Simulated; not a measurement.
## AlRu: the effect of functional

Crystal: AlRu.

```xyz
2
Lattice="2.9916 0.0000 0.0000 0.0000 2.9916 0.0000 0.0000 0.0000 2.9916" Properties=species:S:1:pos:R:3 pbc="T T T"
Ru    1.4958    1.4958    1.4958
Al    0.0000    0.0000    0.0000
```

Alike in all runs:

- Program: an electronic-structure code
- Task: band structure
- Potentials or basis: all-electron LAPW, scalar-relativistic
- Cutoff: 241 eV (chosen from the basis error)
- Basis error allowed: 0.001 eV/atom
- k mesh: 9 × 9 × 9
- Occupations: fermi-dirac, width 0.05 eV
- Spin: no spin polarisation

| functional | pressure (GPa) |
| --- | --- |
| PBEsol | ? |
| LDA | -8.2 |
| r2SCAN | -1.9 |
| PBE | 2.5 |

Q: What does the run with functional PBEsol give?

A: Pressure -3.4 GPa.

Run times: 4 timed runs behind this (inputs of 2 atoms) took 11 to 25 s of wall time each, on one thread of AMD EPYC 7R43 (Zen 3) or Intel Xeon at 2.5 GHz (Skylake/Cascade Lake). The hosts were shared, and the program was a development build.
